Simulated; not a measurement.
## Run on MnSe (P63/mmc) — parallel moments

All numbers below come from DFT, PBE, all-electron PAW with datasets made for the crystal, scalar-relativistic.

Command: `dft run input.yaml --threads 2 --pin off --max-ram 6144MiB --backend cpu --events-out ev --progress --plain --runs-dir out`

```yaml
crystal:
  lattice:
    - [3.8593697997, 0.0, 0.0]
    - [-1.9296848998, 3.3423122891, 0.0]
    - [0.0, 0.0, 5.972411]
  atoms:
    - { symbol: Mn, position: [0.0, 0.0, 0.0], spin: 4.0 }
    - { symbol: Mn, position: [0.0, 0.0, 0.5], spin: 4.0 }
    - { symbol: Se, position: [0.6666666667, 0.3333333333, 0.25] }
    - { symbol: Se, position: [0.3333333333, 0.6666666667, 0.75] }
magnetization:
  spin_polarized: true
kpoints:
  mp_grid: { grid: [10, 10, 6] }
scf:
  occupations: { method: fermi_dirac, width: 0.05 }
  lower_state_search: "off"
hamiltonian:
  xc: pbe
  pseudopotentials: { kind: all_electron, datasets: crystal }
output:
  forces: true
  stress: true
  eigenvalues: true
```

Log:

```
hamiltonian.pseudopotentials.datasets: crystal makes datasets for this crystal and solves the spheres of its atoms anew in each pass: cutoff 260.0 eV, the density's 1040.0 eV; for an error of 0.50 meV an atom under PBE, 2.0 meV for the cell; an energy difference from a run of another recipe may be off by several times the error for the cell, under r2SCAN by more, where some 0.1 meV an atom stays a …
Engine: dft
Pseudopotentials: kind: all_electron
Pseudopotential: Mn, paw, valence charge 15, recommended cutoff 260 eV (normal), crystal/all_electron/pbe/scalar/gaussian/Mn, Koelling and Harmon's equation, gaussian nucleus
Pseudopotential: Se, paw, valence charge 6, recommended cutoff 260 eV (normal), crystal/all_electron/pbe/scalar/gaussian/Se, Koelling and Harmon's equation, gaussian nucleus
Functional definition: PBE
  parameter kappa = 0.804
  parameter beta = 0.06672455060314922
  exchange = pbe_x(kappa = kappa, mu = beta*pi^2/3)
  correlation = pbe_c(beta = beta)
Crystal: 4 atoms, lattice volume = 77.039 Å³
Basis set: ecut = 260 eV, 711 PW (Γ), exchange–correlation on 48×48×64 points (8 copies of the dense FFT grid, shifted against one another)
Bands: 30, of which v1, the nominal top of the filled ones, is band 21 counted from 1 (20 counted from 0)
Symmetry: 24 space group operations
Space group: P63/mmc (ITA 194), of the structure as read, at distance tolerance 4.3e-5 Å
Magnetic group: BNS 194.263 (UNI 1493), of the structure as read, at distance tolerance 4.3e-5 Å
k-points: 56 of 600
Non-local potential: Mn, projectors of the file, l = 0: 2, l = 1: 2, l = 2: 2
Non-local potential: Se, projectors of the file, l = 0: 1, l = 1: 1
PAW form: soft (Blöchl's): semilocal exchange-correlation on the pseudo side does not see the compensation charge
PAW one-centre angular grid: Mn, 590 points (default); XC on its mesh's 1921 points in the sphere
PAW one-centre angular grid: Se, 110 points (default); XC on its mesh's 1903 points in the sphere
Initial density: superposition of atomic densities (chi_scale 0.1, normalization cell, long waves kept (reshape's long-wave potential 0.00 eV rms))
Starting moments: Σ|m| = 8 μB on 2 of 4 sites
Initial wavefunctions: pseudopotential atomic-orbital guess
Functional: x = pbe(κ = 0.804, μ = 0.2195149727645171), c = pbe(β = 0.06672455060314922)
[...]
  E_hartree    = 1769.768502
  E_xc         = -211.917378
  E_vxc        = -266.564259  (∫ρ·V_xc dr)
  E_paw        = -197011.379188  (= ΣΔE_a)
  E_vpaw       = -7618.364026  (= ΣTr[D̂ρ^β])
  E_ewald      = -3688.499009
  E_smearing   = -0.019696  (= −TS)
  E_closure    = 7609.176510  (closes the sum)
  Σ components = -195308.916776   (vs F -195308.916776, Δ=0.00e0)
  The terms above E_closure are by the made datasets' own strengths, without shells solved beside the bands.
--- Forces (eV/Å), atoms counted from 1 ---
  atom   1  Mn     0.00000000     0.00000000     0.00000000
  atom   2  Mn     0.00000000    -0.00000000     0.00000000
  atom   3  Se     0.00000000     0.00000000    -0.00000000
  atom   4  Se    -0.00000000    -0.00000000     0.00000000
  max |Σ_I F_I| component: 7.44e-30 eV/Å
--- Stress (GPa, compression-positive) ---
       -0.366323      -0.000000      -0.000000
        0.000000      -0.366323      -0.000000
       -0.000000      -0.000000      -0.589984
  P = ⅓ Tr σ = -0.4409 GPa (-4.409 kbar)
--- Band table (eV; the first three rows and the last of 112) ---
  k-point 0 ↑: bands = ["-69.4260", "-69.4216", "-38.2597", "-38.2597", "-38.2546", "-38.2546", "-38.0596", "-38.0039", "-2.5640", "-1.1525", "5.3566", "7.3966", "7.3966", "8.5254", "8.9232", "8.9232", "9.0541", "9.0541", "9.7198", "9.7198", "10.5261", "10.5261", "10.8071", "11.0717", "12.7816", "12.7816", "13.5591"]
  k-point 1 ↑: bands = ["-69.4257", "-69.4219", "-38.2594", "-38.2594", "-38.2550", "-38.2550", "-38.0558", "-38.0076", "-2.4908", "-1.2800", "5.6262", "7.4681", "7.4681", "8.5311", "8.8617", "8.8617", "8.9598", "8.9598", "9.5667", "9.5667", "10.4690", "10.6363", "10.8641", "10.8641", "12.6953", "12.6953", "14.1873"]
  k-point 2 ↑: bands = ["-69.4249", "-69.4227", "-38.2585", "-38.2585", "-38.2559", "-38.2559", "-38.0457", "-38.0178", "-2.2798", "-1.5932", "6.3528", "7.6784", "7.6784", "8.2610", "8.4387", "8.4387", "9.0625", "9.0625", "9.3817", "9.3817", "9.7646", "10.2404", "11.4491", "11.4491", "12.4340", "12.4340", "15.1327"]
  k-point 55 ↓: bands = ["-65.1218", "-65.1218", "-33.9795", "-33.9795", "-33.9786", "-33.9786", "-33.9340", "-33.9340", "-1.0537", "-1.0537", "6.7885", "6.7885", "7.4211", "7.4211", "9.2425", "9.2425", "12.7713", "12.7713", "13.0013", "13.0013", "13.4049", "13.4049", "13.6478", "13.6478", "15.1048", "15.1048", "17.0310"]
```

Site moments (μB): Mn1 3.97, Mn2 3.97, Se3 0.07, Se4 0.07. Cell moment 8.65 μB.

The magnetic group in the log treats spin as a scalar label, without spin–orbit coupling.

The runs typed with the search for lower states off end where their start leads. These are results for the start and cell typed. The real compound can order otherwise, in a larger cell, or not at all, since semilocal functionals at zero temperature often overstate magnetism.

It took 13 s on 2 threads of AMD EPYC 9R45 96-Core Processor (Zen 5), on a shared host, peak memory 1.1 GiB.
